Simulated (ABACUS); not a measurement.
# Ni (Im-3m) in ABACUS: a series of runs

Runs on Ni. Level: PBE. Tasks: single point.

All numbers are computed with ABACUS 3.10.1; they aren't measurements. Logs are shortened: lines on timing, memory, paths and dates and some standing lists are left out, and cuts for length are marked.

### Step 1. The crystal as given

The structure is cubic, space group Im-3m (No. 229). The conventional cell has a = 2.767 Å, b = 2.767 Å, c = 2.767 Å, α = 90.00°, β = 90.00°, γ = 90.00°. Ni (site symmetry m-3m) is surrounded by 8 Ni at 2.40 Å.

This isn't the form of Ni at room conditions, which is fcc.

### Step 2. Single point, PBE, collinear spin, ferromagnetic start

INPUT reads:

```
INPUT_PARAMETERS
suffix              Ni
calculation         scf
basis_type          lcao
pseudo_dir          ./
orbital_dir         ./
symmetry            1
dft_functional      pbe
ecutwfc             100
pseudo_rcut         10
nspin               2
nbands              14
ks_solver           genelpa
smearing_method     fd
smearing_sigma      0.00367493
scf_thr             1e-07
scf_nmax            100
mixing_type         broyden
mixing_beta         0.4
cal_force           1
cal_stress          1
out_mul             1
```

STRU reads:

```
ATOMIC_SPECIES
Ni 58.6934 Ni.upf

NUMERICAL_ORBITAL
Ni_confined-atom_7au_3s2p2d1f.orb

LATTICE_CONSTANT
1.8897261246

LATTICE_VECTORS
-1.3837154700 1.3837154700 1.3837154700
1.3837154700 -1.3837154700 1.3837154700
1.3837154700 1.3837154700 -1.3837154700

ATOMIC_POSITIONS
Direct

Ni
0.0
1
0.0000000000 0.0000000000 0.0000000000 1 1 1 mag 1
```

KPT reads:

```
K_POINTS
0
Gamma
13 13 13 0 0 0
```

Potentials or basis: PseudoDojo NC SR 0.4.1 PBE standard, DZP LCAO (the cutoffs set its grid).

Started as:

```bash
$ OMP_NUM_THREADS=1 mpirun -np 4 abacus > log
```

running log:

```text
ABACUS v3.10.1

               Atomic-orbital Based Ab-initio Computation at UStc

 ------------------------------------------------------------------------------------

 READING GENERAL INFORMATION
                           global_out_dir = OUT.Ni/
                           global_in_card = INPUT
                               pseudo_dir = ./
                              orbital_dir = ./
                                    DSIZE = 4
                                    GSIZE = 1

 READING UNITCELL INFORMATION
                                    ntype = 1
                  lattice constant (Bohr) = 1.88973
              lattice constant (Angstrom) = 1

 READING ATOM TYPE 1
                               atom label = Ni
                      L=0, number of zeta = 3
                      L=1, number of zeta = 2
                      L=2, number of zeta = 2
                      L=3, number of zeta = 1
             number of atom for this type = 1
               magnetization of element 1 = 1

                        TOTAL ATOM NUMBER = 1
DIRECT COORDINATES
    atom                   x                   y                   z     mag                  vx                  vy                  vz
taud_Ni1            0.0000000000        0.0000000000        0.0000000000  1.0000        0.0000000000        0.0000000000        0.0000000000

                          Volume (Bohr^3) = 71.515
                             Volume (A^3) = 10.5974

 Lattice vectors: (Cartesian coordinate: in unit of a_0)
             -1.38372            +1.38372            +1.38372
             +1.38372            -1.38372            +1.38372
             +1.38372            +1.38372            -1.38372
 Reciprocal vectors: (Cartesian coordinate: in unit of 2 pi/a_0)
                   +0           +0.361346           +0.361346
            +0.361346                  +0           +0.361346
            +0.361346           +0.361346                  +0
 The esolver type has been set to : ksdft_lcao

                PAO radial cut off (Bohr) = 10

 Read in pseudopotential file is Ni.upf
                     pseudopotential type = NC
          exchange-correlation functional = PBE
                 nonlocal core correction = 1
                        valence electrons = 18
                                     lmax = 2
                           number of zeta = 4
                     number of projectors = 6
                           L of projector = 0
                           L of projector = 0
                           L of projector = 1
                           L of projector = 1
                           L of projector = 2
                           L of projector = 2
     initial pseudo atomic orbital number = 10
 The readin total magnetization is 1

 SETUP THE ELECTRONS NUMBER
            electron number of element Ni = 18
      total electron number of element Ni = 18
            AUTOSET number of electrons:  = 18
                           occupied bands = 9
                                   NLOCAL = 26
                                   NBANDS = 14
                                   NBANDS = 14
                                   NLOCAL = 26

%%%%%%%%%%%%%%%%%%%%%%%%%%%%%%%%%%%%%%%%%%%%%%%%%%%%%%%%%%%%%%%%%%%%%%%%%%%%%%%%%%%%%%%%%%%%%%%%%%%%%%%%%%
 Warning: the number of valence electrons in pseudopotential > 10 for Ni: [Ar] 3d8 4s2
 Pseudopotentials with additional electrons can yield (more) accurate outcomes, but may be less efficient.
 If you're confident that your chosen pseudopotential is appropriate, you can safely ignore this warning.
%%%%%%%%%%%%%%%%%%%%%%%%%%%%%%%%%%%%%%%%%%%%%%%%%%%%%%%%%%%%%%%%%%%%%%%%%%%%%%%%%%%%%%%%%%%%%%%%%%%%%%%%%%

 SETUP THE PLANE WAVE BASIS
 energy cutoff for charge/potential (unit:Ry) = 400
            fft grid for charge/potential = [ 30, 30, 30 ]
                        fft grid division = [ 2, 2, 2 ]
        big fft grid for charge/potential = [ 15, 15, 15 ]
                                     nbxx = 900
                                     nrxx = 7200

 SETUP PLANE WAVES FOR CHARGE/POTENTIAL
                    number of plane waves = 9693
                         number of sticks = 619

 PARALLEL PW FOR CHARGE/POTENTIAL
     PROC   COLUMNS(POT)             PW
        1            155           2424
        2            155           2424
        3            155           2423
        4            154           2422
 --------------- sum -------------------
        4            619           9693
                            number of |g| = 126
                                  max |g| = 36.0376
[... 59 lines left out ...]
       1  0.00000000  0.00000000  0.00000000  0.0005       0
       2 -0.07692308  0.07692308  0.00000000  0.0055       1
       3 -0.15384615  0.15384615  0.00000000  0.0055       2
       4 -0.23076923  0.23076923  0.00000000  0.0055       3
       5 -0.30769231  0.30769231  0.00000000  0.0055       4
       6 -0.38461538  0.38461538  0.00000000  0.0055       5
[... 22 lines left out ...]
      29 -0.15384615 -0.23076923  0.46153846  0.0218     198
      30  0.46153846  0.30769231  0.15384615  0.0218     199
[... 54 further k points ...]

                               nkstot now = 84
[... K-POINTS DIRECT COORDINATES: 84 rows ...]

           k-point number in this process = 84
       minimum distributed K point number = 84
[... stars of the k points ...]
                             nks(nspin=2) = 168
                          nkstot(nspin=2) = 168

[... K-POINTS CARTESIAN COORDINATES: 168 rows ...]

[... K-POINTS DIRECT COORDINATES: 168 rows ...]

 SETUP PLANE WAVES FOR WAVE FUNCTIONS
     energy cutoff for wavefunc (unit:Ry) = 100
              fft grid for wave functions = [ 30, 30, 30 ]
                    number of plane waves = 2093
                         number of sticks = 219

 PARALLEL PW FOR WAVE FUNCTIONS
     PROC   COLUMNS(POT)             PW
        1             55            523
        2             55            523
        3             54            522
        4             55            525
 --------------- sum -------------------
        4            219           2093

 SET NONLOCAL PSEUDOPOTENTIAL PROJECTORS
 max number of nonlocal projetors among all species is 6

 -------------------------------------------
 SELF-CONSISTENT
 -------------------------------------------

 SETUP SEARCHING RADIUS FOR PROGRAM TO SEARCH ADJACENT ATOMS
                  longest orb rcut (Bohr) = 7
   longest nonlocal projector rcut (Bohr) = 1.7
                     search radius (Bohr) = 17.4
              searching radius is (Bohr)) = 17.4
         searching radius unit is (Bohr)) = 1.89
                         PeriodicBoundary = 1
                        Radius(unit:lat0) = 9.21
                                   glayer = [ 6, 6, 6 ]
                             glayer_minus = [ 5, 5, 5 ]

Find the coordinate range of the input atom(unit:lat0).
                                  min_tau = [ -20.8, -20.8, -20.8 ]
                                  max_tau = [ 20.8, 20.8, 20.8 ]
                                BoxNumber = [ 11, 11, 11 ]

 SETUP EXTENDED REAL SPACE GRID FOR GRID INTEGRATION
                          real space grid = [ 30, 30, 30 ]
                 big cell numbers in grid = [ 15, 15, 15 ]
             meshcell numbers in big cell = [ 2, 2, 2 ]
                        extended fft grid = [ 29, 29, 29 ]
                dimension of extened grid = [ 74, 74, 74 ]
                            UnitCellTotal = 125
              Atom number in sub-FFT-grid = 1
    Local orbitals number in sub-FFT-grid = 26
                                ParaV.nnr = 51883
                                 init_chg = atomic

 LCAO ALGORITHM --------------- ION=   1  ELEC=   1--------------------------------
          total magnetism (Bohr mag/cell) = 0.653658
       absolute magnetism (Bohr mag/cell) = 0.681999
                        nelec for spin up = 9.32683
                      nelec for spin down = 8.67317
[... 181 lines left out ...]
 Density error is 2.46688947136e-08
----------------------------------------------------------
     Energy           Rydberg                 eV
----------------------------------------------------------
 E_KohnSham     -335.5698739799      -4565.6623632682
 E_KS(sigma->0) -335.5693342848      -4565.6550203406
 E_Harris       -335.5698730565      -4565.6623507045
 E_band         -19.5331123115       -265.7616271110
 E_one_elec     -159.3388541085      -2167.9163286665
 E_Hartree      92.1174358740        1253.3220130357
 E_xc           -42.8823073846       -583.4437238186
 E_Ewald        -225.4650689706      -3067.6096379635
 E_entropy(-TS) -0.0010793901        -0.0146858553
 E_descf        0.0000000000         0.0000000000
 E_exx          0.0000000000         0.0000000000
 E_Fermi        1.4020904564         19.0764193188
----------------------------------------------------------

 charge density convergence is achieved
 final etot is -4565.6623633 eV
 EFERMI = 19.076419319 eV

 STATE ENERGY(eV) AND OCCUPATIONS    NSPIN == 2
SPIN UP :
 1/84 kpoint (Cartesian) = 0.0000 0.0000 0.0000 (306 pws)
       1       -84.3805    0.000455166
       2       -44.6452    0.000455166
       3       -44.6452    0.000455166
       4       -44.6452    0.000455166
       5        9.93187    0.000455166
       6        16.6496    0.000455166
       7        16.6496    0.000455166
       8        16.6496    0.000455166
       9        18.1382    0.000455166
      10        18.1382    0.000455166
      11        46.9229        0.00000
      12        46.9229        0.00000
      13        46.9229        0.00000
      14        52.3967        0.00000
[... 66 lines left out ...]
       1       -84.3442     0.00546199
       2       -44.8610     0.00546199
       3       -44.7202     0.00546199
       4       -44.6441     0.00546199
       5        14.0222     0.00546199
       6        15.8070     0.00546199
       7        17.6113     0.00546199
       8        18.0295     0.00546199
       9        18.2596     0.00546199
      10        18.6423     0.00546107
      11        28.5987    1.06615e-85
      12        39.3027        0.00000
      13        40.3945        0.00000
      14        43.7734        0.00000

[... levels at 162 further k points ...]

-------------------------------------------------
 Total Magnetism (uB)
-------------------------------------------------
                        Ni1         0.6030205928
-------------------------------------------------

 correction force for each atom along direction 1 is 7.83531e-14
 correction force for each atom along direction 2 is 2.47128e-13
 correction force for each atom along direction 3 is 9.17072e-15
------------------------------------------------------------------------------------------
 TOTAL-FORCE (eV/Angstrom)
------------------------------------------------------------------------------------------
                       Ni1         0.0000000000         0.0000000000         0.0000000000
------------------------------------------------------------------------------------------

----------------------------------------------------------------
 TOTAL-STRESS (KBAR)
----------------------------------------------------------------
        85.4972807739        -0.0000000000        -0.0000000000
        -0.0000000000        85.4972807739         0.0000000000
        -0.0000000000         0.0000000000        85.4972807739
----------------------------------------------------------------
 TOTAL-PRESSURE: 85.497281 KBAR

 --------------------------------------------
 !FINAL_ETOT_IS -4565.6623632682376410 eV
 --------------------------------------------
```

It took 16 s on 4 MPI ranks of AMD EPYC 7B13 (Zen 3), shared host; peak memory 0.4 GiB.

Results:

```
Free energy            : -4565.6624 eV
Pressure               : 8.5 GPa
Band gap on the k mesh : none (metal or under the smearing width)
Net moment             : 0.60 μB per cell
Absolute moment        : 0.67 μB per cell
Site moments           : Ni +0.60 μB
```

Caveat: the atomic orbitals were generated for these runs and aren't a published set; the basis of atomic orbitals isn't converged, which shifts pressures, moduli and gaps.

### Step 3. Single point, PBE, collinear spin, ferromagnetic start (cell strained at random at fixed volume)

INPUT is that of step 2.

STRU reads:

```
ATOMIC_SPECIES
Ni 58.6934 Ni.upf

NUMERICAL_ORBITAL
Ni_confined-atom_7au_3s2p2d1f.orb

LATTICE_CONSTANT
1.8897261246

LATTICE_VECTORS
-1.3885280000 1.3631270000 1.4317670000
1.3310840000 -1.3624370000 1.3736330000
1.4153010000 1.3892100000 -1.4310770000

ATOMIC_POSITIONS
Direct

Ni
0.0
1
-0.0207550000 -0.0231330000 -0.0194850000 1 1 1 mag 1
```

KPT is that of step 2.

Potentials or basis: PseudoDojo NC SR 0.4.1 PBE standard, DZP LCAO (the cutoffs set its grid).

Started as:

```bash
$ OMP_NUM_THREADS=1 mpirun -np 4 abacus > log
```

Run time: 49 s. Hardware: 4 MPI ranks of AMD EPYC 7B13 (Zen 3), shared host; peak memory 0.64 GiB.

Results (log left out):

```yaml
Free_energy: -4565.6514 eV
Pressure: 9.0 GPa
Band_gap_on_the_k_mesh: none (metal or under the smearing width)
Net_moment: 0.60 μB per cell
Absolute_moment: 0.66 μB per cell
Site_moments: Ni +0.60 μB
```

Stress tensor (GPa, compression positive):
```
 7.99 -3.17  7.24
-3.17  8.75 -0.45
 7.24 -0.45 10.18
```

Caveat: the atomic orbitals were generated for these runs and aren't a published set; the basis of atomic orbitals isn't converged, which shifts pressures, moduli and gaps.

### Step 4. Single point, PBE, collinear spin, ferromagnetic start

INPUT, as its differences from that of step 3:

```diff
@@ -11,3 +11,3 @@
 nspin               2
-nbands              14
+nbands              10
 ks_solver           genelpa
```

STRU reads:

```
ATOMIC_SPECIES
Ni 58.6934 Ni.upf

NUMERICAL_ORBITAL
Ni_confined-atom_7au_2s1p1d.orb

LATTICE_CONSTANT
1.8897261246

LATTICE_VECTORS
-1.3837154700 1.3837154700 1.3837154700
1.3837154700 -1.3837154700 1.3837154700
1.3837154700 1.3837154700 -1.3837154700

ATOMIC_POSITIONS
Direct

Ni
0.0
1
0.0000000000 0.0000000000 0.0000000000 1 1 1 mag 1
```

KPT is that of step 3.

Potentials or basis: PseudoDojo NC SR 0.4.1 PBE standard, SZ LCAO (the cutoffs set its grid).

Started as:

```bash
$ OMP_NUM_THREADS=1 mpirun -np 4 abacus > log
```

It took 8.7 s on 4 MPI ranks of AMD EPYC 7B13 (Zen 3), shared host; peak memory 0.44 GiB.

These settings aren't checked as converged: the numbers below hold their error.

Results:

```yaml
Free_energy: -4561.6253 eV
Pressure: 47.3 GPa
Band_gap_on_the_k_mesh: none (metal or under the smearing width)
Net_moment: 0.61 μB per cell
Absolute_moment: 0.61 μB per cell
Site_moments: Ni +0.61 μB
```

Caveat: the atomic orbitals were generated for these runs and aren't a published set; the pressure on the cell as given is tens of GPa; the basis of atomic orbitals isn't converged, which shifts pressures, moduli and gaps.
